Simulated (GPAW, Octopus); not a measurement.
This is a calculation of ZrSeS for Octopus 16.4. The cell comes from a database or a generator and needn't be the stable form of this composition.

inp

```
CalculationMode = gs
UnitsOutput = eV_Angstrom
PeriodicDimensions = 3
ExperimentalFeatures = yes
PseudopotentialSet = pseudodojo_pbesol
%LatticeParameters
 1*angstrom | 1*angstrom | 1*angstrom
%
%LatticeVectors
 3.7500238339 | 0 | 0
 -1.8750119169 | 3.2476159049 | 0
 0 | 0 | 6.2348208942
%
%ReducedCoordinates
 "Zr" | 0 | 0 | 0.01250955
 "Se" | 0.6666666667 | 0.3333333333 | 0.75337843
 "S" | 0.3333333333 | 0.6666666667 | 0.23411203
%
%Spacing
 0.12096851*angstrom | 0.12096851*angstrom | 0.12225139*angstrom
%
DerivativesOrder = 8
%KPointsGrid
 8 | 8 | 5
%
KPointsUseSymmetries = yes
XCFunctional = gga_x_pbe_sol + gga_c_pbe_sol
SmearingFunction = fermi_dirac
Smearing = 0.05*eV
ExtraStates = 9
Eigensolver = chebyshev_filter
ConvRelDens = 3e-7
MaximumIter = 120
%Output
 density | cube
 elf | cube
 potential | cube
%
```

Potentials or basis: pseudodojo_pbesol (PseudoDojo 0.4, PBEsol).

Run with:

```sh
$ OMP_NUM_THREADS=1 octopus > out.log
```

**Question.** Set up the same calculation for GPAW 26.7.0 (ASE script). Potentials or basis there: PAW data sets generated for this functional, cutoff 600 eV.

**Answer.** As run (cutoffs and basis follow the program's own potentials, and thresholds, step limits or extra output files can differ):

Contents of run.py:

```python
from ase import Atoms
from ase.dft.bandgap import bandgap
from ase.io import write
from ase.units import Bohr, GPa
from gpaw import GPAW, PW, setup_paths
from gpaw.elf import elf_from_dft_calculation

setup_paths.insert(0, '.')

atoms = Atoms(['Zr', 'Se', 'S'],
              cell=[[3.7500238339, 0.0, 0.0],
                    [-1.8750119169, 3.2476159049, 0.0],
                    [0.0, 0.0, 6.2348208942]],
              scaled_positions=[[0.0, 0.0, 0.01250955],
                                [0.6666666667, 0.3333333333, 0.75337843],
                                [0.3333333333, 0.6666666667, 0.23411203]],
              pbc=True)

calc = GPAW(mode=PW(600),
            xc='PBEsol',
            kpts={'size': (8, 8, 5), 'gamma': True},
            occupations={'name': 'fermi-dirac', 'width': 0.05},
            nbands=24,
            convergence={'density': 1e-05, 'energy': 1e-05},
            maxiter=150,
            txt='gpaw.txt')
atoms.calc = calc
energy = atoms.get_potential_energy()
forces = atoms.get_forces()
stress = atoms.get_stress()
calc.write('gs.gpw')
write('result.traj', atoms)
print(f'Energy: {energy:.6f} eV')
print('Forces (eV/A):')
print(forces.round(4))
print('Stress (GPa):', (stress / GPa).round(3))
print('Fermi level:', round(calc.get_fermi_level(), 4), 'eV')
print(f'Gap: {bandgap(calc)[0]:.4f} eV, direct: {bandgap(calc, direct=True)[0]:.4f} eV')

# fields on the real-space grid
write('density.cube', atoms, data=calc.get_pseudo_density() * Bohr**3)
write('potential.cube', atoms, data=calc.get_electrostatic_potential())
write('elf.cube', atoms, data=elf_from_dft_calculation(calc).data)
```

Potentials or basis: PAW data sets generated in the run's folder for this functional, pw.

The run is started by

```console
$ gpaw-setup -f PBEsol S Se Zr
$ OMP_NUM_THREADS=1 python run.py
```

Both were run:

|  | Octopus | GPAW |
| --- | --- | --- |
| Largest force | 0.172 eV/Å | 0.198 eV/Å |

The potentials hold 34 and 24 valence electrons a cell.

Wall times with 3 atoms in the input: PBEsol single point in GPAW, 44 s on one thread of Arm Neoverse V2. The hosts were shared with other jobs, which can slow a run.
